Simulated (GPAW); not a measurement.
The system is ZrB2.

```xyz
3
Lattice="3.1700 0.0000 0.0000 -1.5850 2.7453 0.0000 0.0000 0.0000 3.5330" Properties=species:S:1:pos:R:3 pbc="T T T"
Zr    0.0000    0.0000    0.0000
B     1.5850    0.9151    1.7665
B     0.0000    1.8302    1.7665
```

* Program: GPAW 26.7.0
* Task: relaxation of cell and atoms
* Functional: LDA
* Potentials or basis: the program's PAW data sets (release 1.2.1) made for this functional
* Cutoff: 800 eV
* Basis: pw
* k mesh: 7 × 7 × 5
* Occupations: fermi-dirac, width 0.05 eV
* Spin: no spin polarisation

At the start: pressure -9.7 GPa; volume 10.25 Å³/atom.

Task: Where does the relaxation end?

Result: Over 12 steps the energy falls by 12.2 meV/atom and the volume is 9.84 Å³/atom (-4.0 %); space group P6/mmm (No. 191, to 0.05 Å).

Step by step:
```
step  energy change (eV)  largest force (eV/Å)  pressure (GPa)  volume (Å³)
   1              0.0000                0.0000           -9.70        30.75
   2             -0.0104                0.0000           -8.30        30.56
   3             -0.0252                0.0000           -5.62        30.21
   4             -0.0354                0.0000           -1.92        29.76
   5             -0.0344                0.0000            2.31        29.28
   6             -0.0346                0.0000            2.22        29.29
   7             -0.0349                0.0000            2.03        29.31
   8             -0.0353                0.0000            1.76        29.34
   9             -0.0357                0.0000            1.42        29.38
  10             -0.0361                0.0000            1.02        29.42
  11             -0.0364                0.0000            0.58        29.47
  12             -0.0366                0.0000            0.12        29.52
```

Final structure:
```xyz
3
Lattice="3.1299 0.0000 0.0000 -1.5650 2.7106 0.0000 0.0000 0.0000 3.4794" Properties=species:S:1:pos:R:3 pbc="T T T"
Zr    0.0000    0.0000    0.0000
B     1.5650    0.9035    1.7397
B     0.0000    1.8071    1.7397
```

Caveat: the real-space grid changes only in steps as the cell moves.

The LDA cell relaxation behind this (3 atoms in its input) needed 2.5 min on one thread of Arm Neoverse V1. The host was shared with other jobs, which can slow a run.
